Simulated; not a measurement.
**OsO₂**

Computed with an electronic-structure code (plane waves, PAW, 420 eV cutoff): PBE+U (U_eff = 2 eV on Os 5d), scalar-relativistic, collinear spin, Γ-centred 6×6×8 mesh, 0.05 eV Gaussian smearing. The datasets are the program's generated set soft_2.

```yaml
crystal:
  lattice:
    - [4.54518, 0.00000, 0.00000]
    - [0.00000, 4.54518, 0.00000]
    - [0.00000, 0.00000, 3.20184]
  atoms:
    - { symbol: Os, position: [0.00000, 0.00000, 0.00000] }
    - { symbol: Os, position: [0.50000, 0.50000, 0.50000] }
    - { symbol: O, position: [0.30575, 0.30575, 0.00000] }
    - { symbol: O, position: [0.19425, 0.80575, 0.50000] }
    - { symbol: O, position: [0.69425, 0.69425, 0.00000] }
    - { symbol: O, position: [0.80575, 0.19425, 0.50000] }
```

The chain of runs began from a cell as deposited in COD, expanded in volume.

Magnetic state: antiferromagnetic, site spin moments Os -0.66, 0.66 μB.

Path: Γ–X–M–Γ–Z–R–A–Z | X–R | M–A, with Γ = (0.000, 0.000, 0.000), X = (0.000, 0.500, 0.000), M = (0.500, 0.500, 0.000), Z = (0.000, 0.000, 0.500), R = (0.000, 0.500, 0.500), A = (0.500, 0.500, 0.500) in reciprocal vectors of the calculation's cell.

Bands as a text map, energy in eV from the Fermi level (dashes), each leg drawn with the same width, + spin up, o spin down, # both:
```
  2.86 |   #              #            #########    +oo+       ####        
  2.57 |  #                #   #         #####       ++         ###        
  2.29 |###                o####                                           
  2.00 |   #              o+    #                     oo                   
  1.71 |    ##      ######+      #  #########       oo  o#       ####      
  1.43 |      ######              ##    ########     ++++ ##   ####  #     
  1.14 |                           # ###     ## ####+ + +   ####      #  ##
  0.86 |                         #  #          #    ++ oo#  ##         ##  
  0.57 |      ####       ++     #               ## +ooo   ##           ##  
  0.29 |    ##    #######  +       ###            #o    o#         ## #  ##
  0.00 |---#---######--+-#-----#--#---#----------------o+-##---------##----
 -0.29 |###  ##      ##ooooo###  #                    o     ###    ##  #   
 -0.57 |    #             #        #####         ##ooo++##  #####       ###
 -0.86 |   # ####        oo#    ####  ##################o ## # # ##    ####
 -1.14 |  ### ######    o##o#   ##  ##  ##     ####o++  +#### # #     #   #
 -1.43 |### ### ### #  o#  #o#############################  #######  ######
 -1.71 |####       ####++++++###         # ####                 ######     
 -2.00 |###         ####oooo###           ###                    ####      
 -2.29 |#####        ##++++####                                    #       
 -2.57 |#    #            #  # #                                           
 -2.86 | ##   ###        #  # # #              ######     ####           ##
 -3.14 |# ####   ##    ## +# ###          ######   o+#        #####     #  
 -3.43 | ##       #####  +o## #  # ###    #         o ooo#     #   ##  #   
 -3.71 |   #           #+##o   ###########     #####++++##           ## ###
 -4.00 |    #      #######      ###    ##     #     oo+#           ## ##   
 -4.29 |    ###  ## ###o+     ####     ###   #######ooo+       ##  ####  ##
 -4.57 |###    ## #### oo######  ###  ##  ####      + #o+ ##  ##### ## ##  
 -4.86 | #####   ##  ###++ +o # # #####   ###   ####++++##  ###  #### #####
        Γ      X      M      Γ      Z      R      A      ZX       RM      A
```

Problem. By these bands, is it a metal or an insulator, and if it has a gap, where are the band edges on this path?

Solution. A metal: bands cross the Fermi level.

With a Hubbard U or exact exchange the result depends on the state in which the open shell ends, and a lower one can't be excluded. For elements this heavy, spin–orbit coupling would shift levels and gaps; it isn't included here. Site moments are of spin, integrated over atomic spheres.

The run behind this (6 atoms in its input, 2 SCF iterations) took 33 s on 4 threads of Arm Neoverse V2, with a peak memory of 0.99 GiB. Launch command: `dft run input.yaml --threads 4 --pin off --max-ram 7168MiB --backend cpu --events-out ev --progress --plain --runs-dir out`. The host was shared with other jobs. The program was a development build.
